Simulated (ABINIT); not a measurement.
Ta3Cu: single point with PBEsol

Ta3Cu:

```
Ta Cu
1.0
    -2.00651    2.00651    4.20817
     2.00651   -2.00651    4.20817
     2.00651    2.00651   -4.20817
Ta Cu
3 1
Direct
  0.50185 0.49359 0.99179
  0.25396 0.74979 0.49805
  0.74012 0.24821 0.49693
  0.99944 0.99868 0.99370
```

The cell comes from a database or a generator and needn't be the stable form of this composition.

The cell isn't the ideal one: atoms moved at random, drawn with an rms of 0.05 Å.

```
Program             : ABINIT 10.8.3 (patched build)
Task                : single point
Functional          : PBEsol
Potentials or basis : JTH PAW PBE v2.0
Cutoff              : 707 eV
k mesh              : 9 × 9 × 9
Occupations         : fermi-dirac, width 0.05 eV
Spin                : no spin polarisation
Fine-grid cutoff    : 1306.15 eV
```

```yaml
Pressure: -6.0 GPa
Largest_force: 0.637 eV/Å
Band_gap_on_the_k_mesh: none (metal or under the smearing width)
Valence_electrons_inside_the_program's_atomic_spheres: Ta 10.58, 10.60, 10.61; Cu 17.34
```

Forces in eV/Å, atoms in the order of the input:
```
Ta   0.307 -0.085 -0.296
Ta   0.087 -0.227 -0.013
Ta  -0.364  0.278  0.443
Cu  -0.030  0.034 -0.134
```

Stress tensor (GPa, compression positive):
```
-5.53 -0.02 -0.16
-0.02 -6.24 -0.22
-0.16 -0.22 -6.26
```

Levels at points of the mesh, in eV from the Fermi level:
```csv
k point,band 25,band 26,band 27,band 28,band 29,band 30,band 31,band 32,band 33,band 34
"(0.00, 0.00, 0.00)",-1.87,-1.66,-1.63,-0.21,-0.14,0.08,1.87,2.33,2.47,2.77
```

Run time: 65 min on 1 thread of Arm Neoverse V1, on a shared host, peak memory 1.1 GiB.

Caveat: the PAW data sets were made with another functional, which shifts forces and pressure a little. Spin-orbit coupling is left out, which matters for the levels of Ta.
